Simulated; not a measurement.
A crystal relaxed with r2SCAN has space group Pna2_1 (No. 33) and a = 5.847 Å, b = 6.733 Å, c = 5.473 Å.

```json
{"atom": "Zn", "site": "4a", "x": "0.5827", "y": "0.8750", "z": "0.9988"}
{"atom": "Xx", "site": "4a", "x": "0.5882", "y": "0.3751", "z": "0.9992"}
{"atom": "N", "site": "4a", "x": "0.5824", "y": "0.3744", "z": "0.3783"}
{"atom": "N", "site": "4a", "x": "0.5799", "y": "0.8757", "z": "0.3737"}
```

r2SCAN gives a direct gap of 0.53 eV at Γ. The HSE06 gap is direct at Γ: 1.36 eV. Meshes: r2SCAN 4×4×6, HSE06 4×2×4.

Q: Which element is Xx?
A. Si
B. C
C. Ti
D. Sn

A: D. Xx is Sn: a 16-atom cell of ZnSnN2 (Pna2_1) from a materials database. Zn has 4 N at 2.05–2.07 Å; Sn has 4 N at 2.06–2.08 Å; N has 2 Zn at 2.05–2.07 Å and 2 Sn at 2.07–2.08 Å; N has 2 Zn at 2.05 Å and 2 Sn at 2.06–2.07 Å.

No spin polarisation and no zero-point or thermal motion.

Spin-orbit coupling is left out, which matters wherever the heavy atoms make up the band edges.

The meshes of the hybrids are coarse, so their gaps aren't converged to the digits shown.

Run times: 6 timed runs behind this (inputs of 16 atoms) took 7.4 s to 1.7 min of wall time each (median 11 s), on one NVIDIA H100 GPU, with 2 threads of AMD EPYC 7R13 (Zen 3). The hosts were shared with other jobs. The program was a development build.
